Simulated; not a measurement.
The system is HfB.

```xyz
2
Lattice="0.0000 2.3100 2.3100 2.3100 0.0000 2.3100 2.3100 2.3100 0.0000" Properties=species:S:1:pos:R:3 pbc="T T T"
Hf    2.3100    2.3100    2.3100
B     0.0000    0.0000    0.0000
```

- Program: an electronic-structure code
- Task: single point
- Functional: PBE
- Potentials or basis: built-in PAW
- Cutoff: 420 eV (not typed: the program's choice for these potentials)
- k mesh: 10 × 10 × 10
- Occupations: fermi-dirac, width 0.05 eV
- Spin: no spin polarisation

On this cell: pressure 29.6 GPa; largest force zero by symmetry; band gap on the k mesh none (metal or under the smearing width).

The same run follows on a disturbed copy (atoms moved at random, drawn with an rms of 0.05 Å):

```
Hf B
1.0
     0.00000    2.31000    2.31000
     2.31000    0.00000    2.31000
     2.31000    2.31000    0.00000
Hf B
1 1
Direct
  0.49679 0.51141 0.50846
  0.99035 0.99461 0.99282
```

Question: What does the disturbed cell give?

Answer: The energy (extrapolated to zero smearing) moves by +29.9 meV/atom; pressure 30.4 GPa; largest force 1.169 eV/Å; band gap on the k mesh none (metal or under the smearing width).

Forces on the atoms (eV/Å):
```
Hf  -0.835 -0.563 -0.593
B    0.835  0.563  0.593
```

Stress tensor (GPa, compression positive):
```
30.92 -0.52 -0.55
-0.52 30.02 -0.37
-0.55 -0.37 30.11
```

Caveats: the pressure on the cell as given is tens of GPa (some runs).

Of two timed runs behind this (PBE single point; inputs of 2 atoms), the shorter took 2 s of wall time and the longer 35 s, on one thread of Intel Xeon at 2.3 GHz. Launch command: `dft run input.yaml --threads 1 --pin off --max-ram 3584MiB --backend cpu --events-out ev --progress --plain --runs-dir out`. The hosts were shared, so the times are rough. The program was a development build.
